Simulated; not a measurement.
**Defect calculation, host CO2**

All numbers below come from DFT PBE+D3(BJ), scalar-relativistic, plane waves, PAW. Settings: 420 eV cutoff, 2×2×2 k-mesh, Gaussian smearing of 0.01 eV, collinear spin in charge +1 alone.

Host crystal, relaxed:

```xyz
6
Lattice="4.4267 0.0000 0.0000 0.0000 4.4267 0.0000 0.0000 0.0000 4.8090" Properties=species:S:1:pos:R:3 pbc="T T T"
C     2.2133    2.2133    2.4045
C     0.0000    0.0000    0.0000
O     1.3867    3.0400    2.4045
O     3.0400    1.3867    2.4045
O     0.8267    0.8267    0.0000
O     3.6000    3.6000    0.0000
```

Supercell of 48 atoms, rows in host cell vectors: 0 0 2; 0 -2 1; 2 0 1. Atoms relax at the host's cell, keeping the symmetry that the supercell leaves at the site. The cell is small, so energies carry finite-size errors of tenths of an eV. The host's Kohn–Sham gap is 6.55 eV. Atoms are taken from and returned to the elements' standard states. Charged cells are corrected for image charges with the computed static dielectric tensor (mean 2.1) and aligned with the host's potential at far atoms (alignment terms reach 0.31 eV). No band-filling term is added, and the Fermi level counts from the host's valence band top.

Spin-orbit coupling is left out, which matters for the bands and energies of heavy elements.

The defect is a foreign atom on an O site at (0.313, 0.687, 0.500) of the host cell.

```tsv
charge	E_f at the valence band top (eV)	over the neutral state (eV)	moment (μB)	largest move (Å)	atoms near the site
+1	3.24	-1.14	1.00	0.62	1 C at 1.98 Å
0	4.38	0.00	0.00	0.68	1 C at 1.91 Å
```

Among the charges computed the stable one is +1 at the valence band top, changing to 0 at 1.14 eV.

(1) Which element is it? Judge by the nearest distance in charge 0 and covalent radii.
A. Ca
B. Re
C. Te
D. Sc
E. Na

Results:

(1) C. The nearest neighbour is C at 1.91 Å, and the summed covalent radii with C are 2.52 Å for Ca, 2.42 Å for Na, 2.27 Å for Re, 2.46 Å for Sc, 2.14 Å for Te, so Te fits best. Bonds can miss such sums by a tenth of an ångström or more.

Wall time of the runs with 48 atoms in the input, where recorded: PBE+D3(BJ) single point, 13 s on 4 threads of Arm Neoverse V1; PBE+D3(BJ) relaxation (2 runs), 2.5 to 7.1 min each on 4 threads of Intel Xeon Platinum 8488C (Sapphire Rapids). Launch command: `dft run input.yaml --threads 4 --pin off --max-ram 6144MiB --backend cpu --events-out ev --progress --plain --runs-dir out`. This isn't a like-for-like benchmark. The machines were shared, and the program was a development build.
